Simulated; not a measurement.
**KGaH₄: 41K NMR of the central transition**

Cell: a Materials Project structure (computed, not necessarily an observed phase).

```cif
data_KGaH4
_symmetry_space_group_name_H-M 'Pnma'
_symmetry_Int_Tables_number 62
_cell_length_a 8.9747
_cell_length_b 5.5091
_cell_length_c 7.2293
_cell_angle_alpha 90.000
_cell_angle_beta 90.000
_cell_angle_gamma 90.000
loop_
_atom_site_label
_atom_site_type_symbol
_atom_site_symmetry_multiplicity
_atom_site_Wyckoff_symbol
_atom_site_fract_x
_atom_site_fract_y
_atom_site_fract_z
K K 4 c 0.6824 0.2500 0.3418
Ga Ga 4 c 0.0620 0.2500 0.6897
H9 H 4 c 0.8993 0.2500 0.6069
H13 H 4 c 0.1891 0.2500 0.5378
H17 H 8 d 0.9169 0.9834 0.1823
```

One atom of each set is listed.

The numbers come from a DFT calculation (r2SCAN, plane waves and PAW, scalar-relativistic, 500 eV cutoff, Γ-centred 3×5×4 k-points, Fermi–Dirac smearing 0.02 eV).

41K has I = 3/2 and Q = 73.40 mb (Pyykkö 2018); at 11.7 T its Larmor frequency is ν₀ = 12.8 MHz. Only the quadrupole interaction is simulated: positions count from each site's isotropic chemical shift, and shift anisotropy, dipolar and J coupling are left out.

(1) Simulate the second-order pattern (static powder, Gaussian broadening 0.6 kHz) of site K (12 H at 2.73–3.32 Å).

Results:

(1) The calculation gives C_Q = 0.858 MHz and η = 0.99, so ν_Q = 0.429 MHz and the centre of gravity lies at -150 ppm (-1.91 kHz).

```
offset (kHz)  height
      -10.37       0
       -9.67       8
       -8.98      22
       -8.29      24
       -7.59      25
       -6.90      27
       -6.21      28
       -5.51      30
       -4.82      32
       -4.13      34
       -3.43      38
       -2.74      42
       -2.05      47
       -1.35      56
       -0.66      74
        0.04     100
        0.73      73
        1.42      38
        2.12      26
        2.81      24
        3.50      22
        4.20      20
        4.89       7
        5.58       0
```

Timing: the run behind this (24 atoms in its input) took 84 s (wall time) on one thread of Arm Neoverse V2. Launch command: `dft run input.yaml --threads 1 --pin off --max-ram 2560MiB --backend cpu --events-out ev --progress --plain --runs-dir out`. The host was shared, so the time is rough. The program was a development build.
